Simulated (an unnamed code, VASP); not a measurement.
**CdSe: VASP beside the unnamed code**

```
Cd Se
1.0
     0.00000    3.06679    3.06679
     3.06679    0.00000    3.06679
     3.06679    3.06679    0.00000
Cd Se
1 1
Direct
  0.00000 0.00000 0.00000
  0.75000 0.75000 0.75000
```

Measurements of this composition are mostly on another form, of space group No. 186.

Alike in both runs: functional r2SCAN; k mesh 8 × 8 × 8; occupations gaussian, width 0.02 eV; no spin polarisation.

The unnamed code relaxed the structure, and its values are those at the end. VASP's run is a single point on that final structure, the one shown.

```csv
,VASP,unnamed code
version,VASP 6.6.1,unnamed code
potentials or method,"VASP PAW PBE potentials, release 64 (Cd, Se)","scalar-relativistic, plane waves, PAW"
plane-wave cutoff (eV),520,500
valence electrons in the cell,18,36
```

|  | VASP | unnamed code | unnamed code less VASP |
| --- | --- | --- | --- |
| gap on the k mesh at the Fermi level (eV) | 1.03 | 1.04 | +0.010 |
| least direct gap on the mesh (eV) | 1.03 | 1.04 | +0.010 |
| pressure (GPa) | 0.2 | 0.0 | -0.24 |

The functional is the same, so the differences come from potentials, cutoffs and numerics. The two sets of potentials don't hold the same shells in valence.

Caveats: the PAW data sets were made with another functional, which shifts forces and pressure a little (VASP). r2SCAN opens gaps a little over a GGA but as a rule still falls short of measured ones.

Cost of the runs:

- unnamed code: 33 s of wall time on 1 thread of an Arm Neoverse V2, started by `dft run input.yaml --threads 1 --pin off --max-ram 2560MiB --backend cpu --events-out ev --progress --plain --runs-dir out`.

Each run was timed once on a shared host, so it is rough. The unnamed code's time covers its whole relaxation, of 4 steps. The unnamed code was a development build.
